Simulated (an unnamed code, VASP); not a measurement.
**Li2O in VASP and in the unnamed code**

Contents of INCAR:

```
SYSTEM = Li2O
PREC     = Accurate       ! precision mode
ENCUT    = 520            ! plane-wave cutoff, eV
EDIFF    = 1E-6           ! SCF threshold, eV
ISMEAR   = 0              ! smearing method
SIGMA    = 0.1            ! smearing width, eV
LREAL    = .False.        ! projectors in reciprocal space
LASPH    = .True.         ! aspherical terms in the spheres
NELM     = 100            ! most SCF steps
ALGO     = Normal         ! electronic algorithm
ISIF     = 2              ! what is computed and relaxed
LWAVE    = .False.        ! write WAVECAR
LCHARG   = .False.        ! write CHGCAR
GGA      = PS             ! functional
NBANDS   = 13             ! bands
```

File KPOINTS:

```
Automatic mesh
0
Gamma
  6 6 6
  0 0 0
```

The input POSCAR:

```
Li2O
1.0
    1.6384812589      0.9459775959      4.4998726808
   -1.6384812589      0.9459775959      4.4998726808
    0.0000000000     -1.8919551918      4.4998726808
Li O
2 1
Direct
    0.2618010000      0.2618010000      0.2618010000
    0.7381990000      0.7381990000      0.7381990000
    0.0000000000      0.0000000000      0.0000000000
```

Input for the unnamed code:

```yaml
crystal:
  lattice:
    - [1.6384812589, 0.9459775959, 4.4998726808]
    - [-1.6384812589, 0.9459775959, 4.4998726808]
    - [0.0, -1.8919551918, 4.4998726808]
  atoms:
    - { symbol: Li, position: [0.261801, 0.261801, 0.261801] }
    - { symbol: Li, position: [0.738199, 0.738199, 0.738199] }
    - { symbol: O, position: [0.0, 0.0, 0.0] }
basis:
  ecutwfc: 420
kpoints:
  mp_grid: { grid: [6, 6, 6] }
hamiltonian:
  xc: pbesol
scf:
  occupations: { method: gaussian, width: 0.1 }
output:
  forces: true
  stress: true
  eigenvalues: true
```

Alike in both runs: task single point; functional PBEsol; k mesh 6 × 6 × 6; occupations gaussian, width 0.1 eV; no spin polarisation.

|  | VASP | unnamed code |
| --- | --- | --- |
| version | VASP 6.6.1 | unnamed code |
| potentials or method | VASP PAW PBE potentials, release 64 (Li_sv, O) | scalar-relativistic, plane waves, PAW |
| plane-wave cutoff (eV) | 520 | 420 |
| valence electrons in the cell | 12 | 12 |

```tsv
	VASP	unnamed code	unnamed code less VASP
gap on the k mesh at the Fermi level (eV)	0.16	0.15	-0.011
least direct gap on the mesh (eV)	0.16	0.15	-0.011
rms of the force components (eV/Å)	0.786	0.792	+0.0060
```

Atom by atom the forces differ by 0.006 eV/Å (rms over components).

Caveats: the PAW data sets were made with another functional, which shifts forces and pressure a little (VASP).

Run times:

- unnamed code: 2.1 s of wall time on 1 thread (processor not recorded), started by `dft run input.yaml --threads 1 --pin off --max-ram 1331MiB --backend cpu --events-out ev --progress --plain --runs-dir out`.

Each time is that of a single run on a host shared with other jobs, which can slow it. A time includes anything else that the run computed. The unnamed code was a development build. These times show the scale of the cost.
